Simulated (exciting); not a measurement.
# Cu3Pd (P4/mmm) in exciting: notebook

Aim: see how the results for Cu3Pd move with the level of theory and the settings. Levels: PBEsol (libxc), WC. Tasks: real-space fields, band structure.

All numbers are computed with exciting sodium; they aren't measurements. Logs are shortened: lines on timing, memory, paths and dates and some standing lists are left out, and cuts for length are marked.

### 1 The structure

It takes space group P4/mmm (No. 123, tetragonal). Conventional cell: a = 3.697 Å, b = 3.697 Å, c = 3.659 Å, α = 90.00°, β = 90.00°, γ = 90.00°. Pd (site symmetry 4/mmm) has 12 Cu at 2.60 to 2.61 Å as nearest neighbours. Around Cu (site symmetry 4/mmm) lie 8 Cu at 2.60 Å and 4 Pd at 2.61 Å. Around Cu (site symmetry mmm) lie 4 Pd at 2.60 Å and 8 Cu at 2.60 to 2.61 Å.

### 2 Real-space fields, PBEsol (libxc) (volume scaled by 1.25)

File input.xml:

```xml
<input>
  <title>Cu3Pd</title>
  <structure speciespath="./" tshift="false">
    <crystal scale="1">
      <basevect>7.525782370152 0.000000000000 0.000000000000</basevect>
      <basevect>0.000000000000 7.525782370152 0.000000000000</basevect>
      <basevect>0.000000000000 0.000000000000 7.448427831339</basevect>
    </crystal>
    <species speciesfile="Pd.xml" rmt="2.3">
      <atom coord="0.000000000000 0.000000000000 0.000000000000"/>
    </species>
    <species speciesfile="Cu.xml" rmt="2">
      <atom coord="0.500000000000 0.500000000000 0.000000000000"/>
      <atom coord="0.500000000000 0.000000000000 0.500000000000"/>
      <atom coord="0.000000000000 0.500000000000 0.500000000000"/>
    </species>
  </structure>
  <groundstate do="fromscratch" ngridk="5 5 5" rgkmax="8" gmaxvr="14" lmaxapw="10" lmaxmat="10" lmaxvr="8" stype="Gaussian" swidth="0.00036749" nempty="30" ValenceRelativity="iora*" epsengy="1e-05" epspot="1e-05" maxscl="60" outputlevel="normal">
    <libxc exchange="XC_GGA_X_PBE_SOL" correlation="XC_GGA_C_PBE_SOL"/>
  </groundstate>
  <properties>
    <chargedensityplot>
      <plot3d>
        <box grid="20 20 20">
          <origin coord="0 0 0"/>
          <point coord="1 0 0"/>
          <point coord="0 1 0"/>
          <point coord="0 0 1"/>
        </box>
      </plot3d>
    </chargedensityplot>
    <elfplot>
      <plot3d>
        <box grid="20 20 20">
          <origin coord="0 0 0"/>
          <point coord="1 0 0"/>
          <point coord="0 1 0"/>
          <point coord="0 0 1"/>
        </box>
      </plot3d>
    </elfplot>
    <exccplot>
      <plot3d>
        <box grid="20 20 20">
          <origin coord="0 0 0"/>
          <point coord="1 0 0"/>
          <point coord="0 1 0"/>
          <point coord="0 0 1"/>
        </box>
      </plot3d>
    </exccplot>
  </properties>
</input>
```

Potentials or basis: all-electron LAPW+lo, shipped species files, valence relativity iora*.

On the command line:

```sh
OMP_NUM_THREADS=1 exciting_smp
```

INFO.OUT:

```text
================================================================================
EXCITING SODIUM started
[... 10 lines left out ...]

 Lattice vectors (cartesian) :
      7.5257823702      0.0000000000      0.0000000000
      0.0000000000      7.5257823702      0.0000000000
      0.0000000000      0.0000000000      7.4484278313

 Reciprocal lattice vectors (cartesian) :
      0.8348879888      0.0000000000      0.0000000000
      0.0000000000      0.8348879888      0.0000000000
      0.0000000000      0.0000000000      0.8435585938

 Unit cell volume                           :     421.8595885618
 Brillouin zone volume                      :       0.5879923561

 Species :    1 (Pd)
     parameters loaded from                 :    Pd.xml
     name                                   :    palladium
     nuclear charge                         :     -46.00000000
     electronic charge                      :      46.00000000
     atomic mass                            :  193991.79260000
     muffin-tin radius                      :       2.30000000
     # of radial points in muffin-tin       :     350

     atomic positions (lattice) :
       1 :   0.00000000  0.00000000  0.00000000

 Species :    2 (Cu)
     parameters loaded from                 :    Cu.xml
     name                                   :    copper
     nuclear charge                         :     -29.00000000
     electronic charge                      :      29.00000000
     atomic mass                            :  115837.27170000
     muffin-tin radius                      :       2.00000000
     # of radial points in muffin-tin       :     350

     atomic positions (lattice) :
       1 :   0.50000000  0.50000000  0.00000000
       2 :   0.50000000  0.00000000  0.50000000
       3 :   0.00000000  0.50000000  0.50000000

 Total number of atoms per unit cell        :       4

 Spin treatment                             :    spin-unpolarised

 Number of Bravais lattice symmetries       :      16
 Number of crystal symmetries               :      16

 k-point grid                               :       5    5    5
 Total number of k-points                   :      18
 k-point set is reduced with crystal symmetries

 R^MT_min * |G+k|_max (rgkmax)              :       8.00000000
 Species with R^MT_min                      :       2 (Cu)
 Maximum |G+k| for APW functions            :       4.00000000
 Maximum |G| for potential and density      :      14.00000000

 G-vector grid sizes                        :      36    36    36
 Total number of G-vectors                  :   19525

 Maximum angular momentum used for
     APW functions                          :      10
     computing H and O matrix elements      :      10
     potential and density                  :       8
     inner part of muffin-tin               :       2

 Total nuclear charge                       :    -133.00000000
 Total electronic charge                    :     133.00000000
 Total core charge                          :      64.00000000
 Total valence charge                       :      69.00000000

 Number of empty states                     :      30
 Total number of valence states             :      65

 Maximum Hamiltonian size                   :     513
 Maximum number of plane-waves              :     464
 Total number of local-orbitals             :      49

 Exchange-correlation type                  :     100
     libxc; exchange: Perdew, Burke & Ernzerhof SOL; correlation: Perdew, Burke & Ernzerhof SOL (see libxc for references)

 Smearing scheme                            :    Gaussian
 Smearing width                             :       0.00036749

 Using multisecant Broyden potential mixing
[... 16 lines left out ...]
+ SCF iteration number :    1                                                  +
++++++++++++++++++++++++++++++++++++++++++++++++++++++++++++++++++++++++++++++++
 Total energy                               :     -9940.87744787
 _______________________________________________________________
 Fermi energy                               :         0.26945143
 Kinetic energy                             :     10346.86768735
 Coulomb energy                             :    -19949.93020911
 Exchange energy                            :      -330.31511182
 Correlation energy                         :        -7.49981429

 DOS at Fermi energy (states/Ha/cell)       :       200.56650971

 Electron charges :
     core                                   :        64.00000000
     core leakage                           :         0.00468787
     valence                                :        69.00000000
     interstitial                           :         8.71467755
     charge in muffin-tin spheres :
                  atom     1    Pd          :        43.11822305
                  atom     2    Cu          :        27.04117166
                  atom     3    Cu          :        27.06296387
                  atom     4    Cu          :        27.06296387
     total charge in muffin-tins            :       124.28532245
     total charge                           :       133.00000000

++++++++++++++++++++++++++++++++++++++++++++++++++++++++++++++++++++++++++++++++
+ SCF iteration number :    2                                                  +
++++++++++++++++++++++++++++++++++++++++++++++++++++++++++++++++++++++++++++++++
 Total energy                               :    -10017.20990626
 _______________________________________________________________
 Fermi energy                               :         0.21796431
 Kinetic energy                             :     10307.51068201
 Coulomb energy                             :    -19984.03072212
 Exchange energy                            :      -333.16603674
 Correlation energy                         :        -7.52382942

 DOS at Fermi energy (states/Ha/cell)       :       199.74134699

 Electron charges :
     core                                   :        64.00000000
     core leakage                           :         0.00435931
     valence                                :        69.00000000
     interstitial                           :         6.90954807
     charge in muffin-tin spheres :
                  atom     1    Pd          :        44.56571533
                  atom     2    Cu          :        27.18763283
                  atom     3    Cu          :        27.16855188
                  atom     4    Cu          :        27.16855188
     total charge in muffin-tins            :       126.09045193
     total charge                           :       133.00000000
[... 515 lines left out ...]
++++++++++++++++++++++++++++++++++++++++++++++++++++++++++++++++++++++++++++++++
+ SCF iteration number :   20                                                  +
++++++++++++++++++++++++++++++++++++++++++++++++++++++++++++++++++++++++++++++++
 Total energy                               :    -10005.65786772
 _______________________________________________________________
 Fermi energy                               :         0.20126988
 Kinetic energy                             :     10311.78084697
 Coulomb energy                             :    -19977.11289821
 Exchange energy                            :      -332.80518950
 Correlation energy                         :        -7.52062699

 DOS at Fermi energy (states/Ha/cell)       :       194.09570119

 Electron charges :
     core                                   :        64.00000000
     core leakage                           :         0.00436620
     valence                                :        69.00000000
     interstitial                           :         7.07810814
     charge in muffin-tin spheres :
                  atom     1    Pd          :        44.18678792
                  atom     2    Cu          :        27.24325511
                  atom     3    Cu          :        27.24592442
                  atom     4    Cu          :        27.24592442
     total charge in muffin-tins            :       125.92189186
     total charge                           :       133.00000000

 RMS change in effective potential (target) :  0.586982E-08  ( 0.100000E-04)
 Absolute change in total energy   (target) :  0.748971E-06  ( 0.100000E-04)
 Charge distance                   (target) :  0.511446E-09  ( 0.100000E-04)

++++++++++++++++++++++++++++++++++++++++++++++++++++++++++++++++++++++++++++++++
| Convergency criteria checked for the last 2 iterations                       +
| Convergence targets achieved. Performing final SCF iteration                 +
++++++++++++++++++++++++++++++++++++++++++++++++++++++++++++++++++++++++++++++++
 Total energy                               :    -10005.65786695
 _______________________________________________________________
 Fermi energy                               :         0.20126988
 Kinetic energy                             :     10311.78084723
 Coulomb energy                             :    -19977.11289774
 Exchange energy                            :      -332.80518945
 Correlation energy                         :        -7.52062699

 DOS at Fermi energy (states/Ha/cell)       :       194.09573942

 Electron charges :
     core                                   :        64.00000000
     core leakage                           :         0.00436620
     valence                                :        69.00000000
     interstitial                           :         7.07810817
     charge in muffin-tin spheres :
                  atom     1    Pd          :        44.18678793
                  atom     2    Cu          :        27.24325509
                  atom     3    Cu          :        27.24592441
                  atom     4    Cu          :        27.24592441
     total charge in muffin-tins            :       125.92189183
     total charge                           :       133.00000000

++++++++++++++++++++++++++++++++++++++++++++++++++++++++++++++++++++++++++++++++
[... 12 lines left out ...]
| EXCITING SODIUM stopped                                                      =
================================================================================
```

Run time: 3.4 min. Hardware: 1 thread of AMD EPYC 7R43 (Zen 3), shared host; peak memory 0.2 GiB.

Results:

```
Band gap on the k mesh                            : none (metal or under the smearing width)
All electrons inside the program's atomic spheres : Pd 44.19; Cu 27.24, 27.25 (radii Pd 2.3, Cu 2.0 bohr)
```

### 3 Band structure, WC

File input.xml:

```xml
<input>
  <title>Cu3Pd</title>
  <structure speciespath="./" tshift="false">
    <crystal scale="6.9863174827">
      <basevect>1.000000000006 0.000000000000 0.000000000000</basevect>
      <basevect>0.000000000000 1.000000000006 0.000000000000</basevect>
      <basevect>0.000000000000 0.000000000000 0.989721395732</basevect>
    </crystal>
    <species speciesfile="Pd.xml" rmt="2.3">
      <atom coord="0.000000000000 0.000000000000 0.000000000000"/>
    </species>
    <species speciesfile="Cu.xml" rmt="2">
      <atom coord="0.500000000000 0.500000000000 0.000000000000"/>
      <atom coord="0.500000000000 0.000000000000 0.500000000000"/>
      <atom coord="0.000000000000 0.500000000000 0.500000000000"/>
    </species>
  </structure>
  <groundstate do="fromscratch" ngridk="5 5 5" rgkmax="8" gmaxvr="14" lmaxapw="10" lmaxmat="10" lmaxvr="8" stype="Gaussian" swidth="0.00499791" nempty="30" ValenceRelativity="iora*" epsengy="1e-05" epspot="1e-05" maxscl="60" outputlevel="normal">
    <libxc exchange="XC_GGA_X_WC" correlation="XC_GGA_C_PBE"/>
  </groundstate>
  <properties>
    <bandstructure>
      <plot1d>
        <path steps="120">
          <point coord="0 0 0" label="G"/>
          <point coord="0 0.5 0" label="X"/>
          <point coord="0.5 0.5 0" label="M"/>
          <point coord="0 0 0" label="G"/>
          <point coord="0 0 0.5" label="Z"/>
          <point coord="0 0.5 0.5" label="R"/>
          <point coord="0.5 0.5 0.5" label="A"/>
          <point coord="0 0 0.5" label="Z" breakafter="true"/>
          <point coord="0 0.5 0" label="X"/>
          <point coord="0 0.5 0.5" label="R" breakafter="true"/>
          <point coord="0.5 0.5 0" label="M"/>
          <point coord="0.5 0.5 0.5" label="A"/>
        </path>
      </plot1d>
    </bandstructure>
  </properties>
</input>
```

Potentials or basis: all-electron LAPW+lo, shipped species files, valence relativity iora*.

On the command line:

```sh
OMP_NUM_THREADS=1 exciting_smp
```

Run time: 2.5 min. Hardware: 1 thread of AMD EPYC 7R43 (Zen 3), shared host; peak memory 0.19 GiB.

Results (log left out):

```
Band gap on the k mesh                            : none (metal or under the smearing width)
All electrons inside the program's atomic spheres : Pd 44.36; Cu 27.35 (radii Pd 2.3, Cu 2.0 bohr)
Density of states at the Fermi level              : 1.39 states/eV per cell
```

Levels at the corners of the path, in eV from the Fermi level:
| point | band 33 | band 34 | band 35 | band 36 | band 37 | band 38 |
| --- | --- | --- | --- | --- | --- | --- |
| Γ | -0.52 | -0.52 | 1.81 | 1.81 | 2.02 | 8.08 |
| X | -1.34 | -1.32 | -0.55 | 6.74 | 6.91 | 6.94 |
| M | -1.76 | -0.15 | -0.15 | 0.92 | 1.05 | 9.26 |
| Γ | -0.52 | -0.52 | 1.81 | 1.81 | 2.02 | 8.08 |
| Z | -1.36 | -1.35 | -0.60 | 6.82 | 6.82 | 7.02 |
| R | -1.72 | -0.11 | -0.11 | 0.99 | 1.10 | 9.13 |
| A | -0.90 | -0.86 | -0.34 | -0.34 | -0.32 | 4.70 |
| Z | -1.36 | -1.35 | -0.60 | 6.82 | 6.82 | 7.02 |
| X | -1.34 | -1.32 | -0.55 | 6.74 | 6.91 | 6.94 |
| R | -1.72 | -0.11 | -0.11 | 0.99 | 1.10 | 9.13 |
| M | -1.76 | -0.15 | -0.15 | 0.92 | 1.05 | 9.26 |
| A | -0.90 | -0.86 | -0.34 | -0.34 | -0.32 | 4.70 |
